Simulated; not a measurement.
Debugging relaxations under a series of pressures of LaReN3, space group Pm-3m (the Python package of the program (0.2.0)).

Run as a notebook:

**Cell 1**
```python
from dataclasses import dataclass

import dft
from ase import Atoms
import numpy as np
import pandas as pd
```

**Cell 2**
```python
@dataclass
class Settings:
    xc: str = "LDA"
    sigma: float = 0.1
    tolerance: float = 1e-09
    max_scf: int = 95
```

**Cell 3**
```python
settings = Settings()

def edges_and_angles(cell):
    cell = np.asarray(cell)
    a, b, c = np.linalg.norm(cell, axis=1)
    cosines = cell[1] @ cell[2] / (b * c), cell[0] @ cell[2] / (a * c), cell[0] @ cell[1] / (a * b)
    return (a, b, c, *np.degrees(np.arccos(cosines)))
```

**Cell 4**
```python
atoms = Atoms(
    ["La", "Re", "N", "N", "N"],
    scaled_positions=[
        (0.0, 0.0, 0.0),
        (0.5, 0.5, 0.5),
        (0.0, 0.5, 0.5),
        (0.5, 0.0, 0.5),
        (0.0, 0.0, 0.0),
    ],
    cell=[
        (3.95489, 0.0, 0.0),
        (0.0, 3.95489, 0.0),
        (0.0, 0.0, 3.95489),
    ],
    pbc=True,
)
structure = dft.Crystal.from_ase(atoms)
```

**Cell 5**
```python
[site.symbol for site in structure.resolved().sites]
```
Output:
```text
['La', 'Re', 'N', 'N', 'N']
```

**Cell 6**
```python
model = (
    structure.calculation()
    .functional(settings.xc)
    .basis(35 * dft.Ry)
    .kpoints(7)
    .occupations(dft.OccupationsMethod.FERMI_DIRAC, width=settings.sigma)
    .scf(tolerance=settings.tolerance, max_iterations=settings.max_scf)
)

rows = []
for pressure in [-2, 0, 2, 5, 10]:
    outcome = model.relax(cell=True, pressure=pressure, max_steps=30).run()
    cell = outcome.lattice.cell_ang
    n_atoms = len(outcome.lattice.sites)
    volume = abs(np.linalg.det(cell)) / n_atoms
    enthalpy = outcome.report["free_energy_ev"] / n_atoms + pressure * volume / 160.21766
    rows.append((pressure, volume, enthalpy, *edges_and_angles(cell)))
    print(f"{pressure} GPa done: {volume:.4f} A^3/atom")

table = pd.DataFrame(rows, columns=["P_GPa", "V_A3_atom", "H_eV_atom", "a", "b", "c", "alpha", "beta", "gamma"])
print(table.round(4).to_string(index=False))
p, v = np.array([row[0] for row in rows], float), np.array([row[1] for row in rows])
print("mean bulk modulus between rows (GPa):", np.round(-np.diff(p) / np.diff(np.log(v)), 1))
```
Output:
```text
Traceback (most recent call last):
  File "<cell 6>", line 12, in <module>
    outcome = model.relax(cell=True, pressure=pressure, max_steps=30).run()
  ...
dft.RefusalError: atoms 0 (La) and 4 (N) coincide: fractional positions [0.0, 0.0, 0.0] and [0.0, 0.0, 0.0] are 0.00e0 Å apart, within the symmetry tolerance 1e-5 (fractional) on every axis — remove the duplicate or separate the sites (indices count the expanded atom list at the failing check: the typed cell's during the `space_group:` round-trip, otherwise the final one with `supercell:` and `defects:` applied)
```

Why does it end like this?

The fault: two atoms stand on one site, or all but. The correction:

```diff
--- before
+++ after
@@
         (0.5, 0.0, 0.5),
-        (0.0, 0.0, 0.0),
+        (0.5, 0.5, 0.0),
     ],
```

Run as a notebook:

(earlier cells as before)

In [4]:
```python
atoms = Atoms(
    ["La", "Re", "N", "N", "N"],
    scaled_positions=[
        (0.0, 0.0, 0.0),
        (0.5, 0.5, 0.5),
        (0.0, 0.5, 0.5),
        (0.5, 0.0, 0.5),
        (0.5, 0.5, 0.0),
    ],
    cell=[
        (3.95489, 0.0, 0.0),
        (0.0, 3.95489, 0.0),
        (0.0, 0.0, 3.95489),
    ],
    pbc=True,
)
structure = dft.Crystal.from_ase(atoms)
```

In [5]:
```python
[site.symbol for site in structure.resolved().sites]
```
Out [5]:
```text
['La', 'Re', 'N', 'N', 'N']
```

In [6]:
```python
model = (
    structure.calculation()
    .functional(settings.xc)
    .basis(35 * dft.Ry)
    .kpoints(7)
    .occupations(dft.OccupationsMethod.FERMI_DIRAC, width=settings.sigma)
    .scf(tolerance=settings.tolerance, max_iterations=settings.max_scf)
)

rows = []
for pressure in [-2, 0, 2, 5, 10]:
    outcome = model.relax(cell=True, pressure=pressure, max_steps=30).run()
    cell = outcome.lattice.cell_ang
    n_atoms = len(outcome.lattice.sites)
    volume = abs(np.linalg.det(cell)) / n_atoms
    enthalpy = outcome.report["free_energy_ev"] / n_atoms + pressure * volume / 160.21766
    rows.append((pressure, volume, enthalpy, *edges_and_angles(cell)))
    print(f"{pressure} GPa done: {volume:.4f} A^3/atom")

table = pd.DataFrame(rows, columns=["P_GPa", "V_A3_atom", "H_eV_atom", "a", "b", "c", "alpha", "beta", "gamma"])
print(table.round(4).to_string(index=False))
p, v = np.array([row[0] for row in rows], float), np.array([row[1] for row in rows])
print("mean bulk modulus between rows (GPa):", np.round(-np.diff(p) / np.diff(np.log(v)), 1))
```
```text
DeckWarning: relax.cell: scf.convergence.dr2_threshold = 1e-9 eV is looser than the 5e-10 eV advised for a relaxation that steers and ends on the stress (1e-10 eV for each atom of the cell: 5). What an SCF threshold leaves in a stress goes as its square root, and in the free energy as the threshold itself, and one [...]
-2 GPa done: 11.9407 A^3/atom
0 GPa done: 11.8553 A^3/atom
2 GPa done: 11.7747 A^3/atom
5 GPa done: 11.6592 A^3/atom
10 GPa done: 11.4794 A^3/atom
 P_GPa  V_A3_atom  H_eV_atom      a      b      c  alpha  beta  gamma
    -2    11.9407 -3562.1946 3.9084 3.9084 3.9084   90.0  90.0   90.0
     0    11.8553 -3562.0461 3.8991 3.8991 3.8991   90.0  90.0   90.0
     2    11.7747 -3561.8986 3.8902 3.8902 3.8902   90.0  90.0   90.0
     5    11.6592 -3561.6793 3.8775 3.8775 3.8775   90.0  90.0   90.0
    10    11.4794 -3561.3182 3.8574 3.8574 3.8574   90.0  90.0   90.0
mean bulk modulus between rows (GPa): [278.5 293.4 304.4 321.6]
```

Notes:
- Absolute energies stand on the zero of these potentials, so only differences at equal settings mean something.
- No spin polarisation was allowed.
- At a fixed pressure a relaxation lowers the enthalpy F + PV, while F alone can rise.
- The mesh is modest for a metal, so energies can be off by several to tens of meV an atom and pressures by half a GPa or more; differences at equal mesh fare better.
- Spin-orbit coupling, which matters for elements this heavy, is left out.
- This cell is a computed structure, which may not be the phase found in nature.
- Warnings are shown shortened and without file and line.
- Symmetry holds the cell in this phase, whether or not it is the stable one at each pressure.
- The whole script took 89 s on 1 thread of Intel(R) Xeon(R) Processor @ 2.30GHz (shared host), peak memory 0.62 GiB.
